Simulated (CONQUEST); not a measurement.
TiFe:

```
Fe Ti
1.0
     2.97600    0.00000    0.00000
     0.00000    2.97600    0.00000
     0.00000    0.00000    2.97600
Fe Ti
1 1
Direct
  0.00000 0.00000 0.00000
  0.50000 0.50000 0.50000
```

* Program: CONQUEST 1.3
* Task: single point
* Functional: PBE
* Potentials or basis: PseudoDojo NC PBE, DZP, grid cutoff 150 Ha
* k mesh: 6 × 6 × 6
* Occupations: fermi-dirac, width 0.05 eV
* Spin: collinear spin, ferromagnetic start
* Starting moments: [3.0, 1.0] μB

On this cell: pressure -1.4 GPa; largest force zero by symmetry; net moment 0.04 μB per cell; site moments Fe +0.16; Ti -0.11 μB; band gap on the k mesh none (metal or under the smearing width).

The same run follows on a disturbed copy (atoms moved at random, drawn with an rms of 0.05 Å):

```
Fe Ti
1.0
     2.97600    0.00000    0.00000
     0.00000    2.97600    0.00000
     0.00000    0.00000    2.97600
Fe Ti
1 1
Direct
  0.00890 0.99178 0.99768
  0.50471 0.50240 0.50774
```

Task: What changes?

Result: The energy (extrapolated to zero smearing) moves by +3.4 meV/atom; pressure -1.3 GPa; largest force 0.274 eV/Å; net moment 0.04 μB per cell; site moments Fe +0.15; Ti -0.11 μB; band gap on the k mesh none (metal or under the smearing width).

Forces in eV/Å, atoms in the order of the input:
```
Fe  -0.079  0.191  0.181
Ti   0.073 -0.182 -0.172
```

Stress tensor (GPa, compression positive):
```
-1.31 -0.02  0.02
-0.02 -1.32  0.06
 0.02  0.06 -1.17
```

Caveats: the basis of atomic orbitals isn't converged, which shifts pressures, moduli and gaps.

Of two timed runs behind this (PBE single point), the shorter took 4.3 min of wall time and the longer 4.6 min, on one thread of Intel Xeon Platinum 8488C (Sapphire Rapids). Launch command: `Conquest`. The hosts were shared with other jobs.
